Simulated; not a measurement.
Runs of the program on Si. The typed cell holds 1 atom: a = 2.663 Å, b = 2.615 Å, c = 2.488 Å, α = 88.18°, β = 90.31°, γ = 122.18°. This isn't the form of Si at room conditions, which is diamond.

```csv
task,level,cell,points for each segment of the path,gap on the mesh (eV),pressure (GPa),relaxed volume (Å³/atom)
band structure,PBEsol,"cell sheared at random, sigma 0.03, atoms nudged by 0.01 Å",14,none,0.9,-
relaxation of cell and atoms,PBEsol,"relaxed from: cell sheared at random, sigma 0.03, atoms nudged by 0.01 Å",-,none,0.0,14.74
relaxation of cell and atoms,LDA,"relaxed from: cell sheared at random, sigma 0.03, atoms nudged by 0.01 Å",-,none,0.0,(a)
band structure,RPBE,"cell sheared at random, sigma 0.03, atoms nudged by 0.01 Å",14,none,4.9,-
```

Alike in all rows: potentials or basis built-in PAW; no spin polarisation; k mesh 12 × 12 × 11; cutoff (eV) 420; smearing fermi-dirac 0.05 eV.

Q: Fill in the values left out.

A: (a) 14.55.

Caveats: the PAW data sets come from PBE, with cores solved anew for the run's functional, which leaves a small shift of forces and pressure; the plane-wave basis is chosen anew once the cell has moved, so the energies of steps on either side of that aren't comparable (some runs).

A gap of «none» marks a metal or a gap under the smearing width.

Wall times: RPBE band structure, 6.2 s; PBEsol band structure, 6.8 s; LDA cell relaxation, 27 s; PBEsol cell relaxation, 31 s. They ran on 2 threads of Intel Xeon at 2.7 GHz. This isn't a like-for-like benchmark. The hosts were shared, so the times are rough. The program was a development build.
